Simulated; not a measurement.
F in its lowest state found on the top face of a (001) slab of TaAs (I4_1md (No. 109)), 8 planes, outer planes As (top) and Ta (bottom); 1 a cell of 11.76 Å², its atoms last:

```xyz
9
Lattice="3.4287 0.0000 0.0000 0.0000 3.4287 0.0000 0.0000 0.0000 28.6361" Properties=species:S:1:pos:R:3 pbc="T T T"
Ta    1.7144    1.7144    8.5000
As    0.0000    0.0000    9.4494
Ta    0.0000    1.7144   11.3956
As    1.7144    0.0000   12.3450
Ta    0.0000    0.0000   14.2804
As    1.7144    1.7144   15.2357
Ta    1.7144    0.0000   17.1538
As    0.0000    1.7144   18.1816
F     0.0000    1.7144   19.9398
```

Method: DFT PBEsol, scalar-relativistic, plane waves, PAW. Plane waves to 420 eV, a k mesh through Γ of 8×8×1 on the computed 9-atom cell and Gaussian smearing (0.10 eV); no spin polarisation. The cell repeats along c with a dipole correction in the vacuum.

The clean top face has a work function of 5.15 eV. Adsorption changes the slab's dipole along +c by Δp = -0.1397 e·Å a cell (-0.67 D an adsorbate).

Q: What change of work function does the Helmholtz equation give?

A: A sheet of dipoles makes a step in an electron's potential energy of −e·Δp/(ε0·A), and e/ε0 = 180.95 eV·Å for Δp in e·Å: −180.95 × (-0.1397)/11.76 = +2.15 eV. This is the change of φ(top) − φ(bottom). If the bottom face is unmoved, φ(top) becomes 7.30 eV.

Q: How does that compare with the calculation?

A: φ(top) changes by +2.14 eV and φ(bottom) by -0.01 eV, so their difference changes by +2.15 eV. The bottom face hardly moves.

Q: What does the sign say about the electrons?

A: The change of dipole points into the surface (negative end outward), so the work function rises. Electrons gather on the vacuum side. Δp also holds the adsorbate's own dipole and the moves of the surface atoms, so it isn't a charge transfer alone.

Spin-orbit coupling is left out, which matters for the bands of heavy elements. Spin polarisation was left out, and a magnetic state may lie lower.

Cost: 3 runs of about 30 core-minutes in all, on Intel Xeon Processor @ 2.50GHz (Skylake/Cascade Lake) (shared hosts).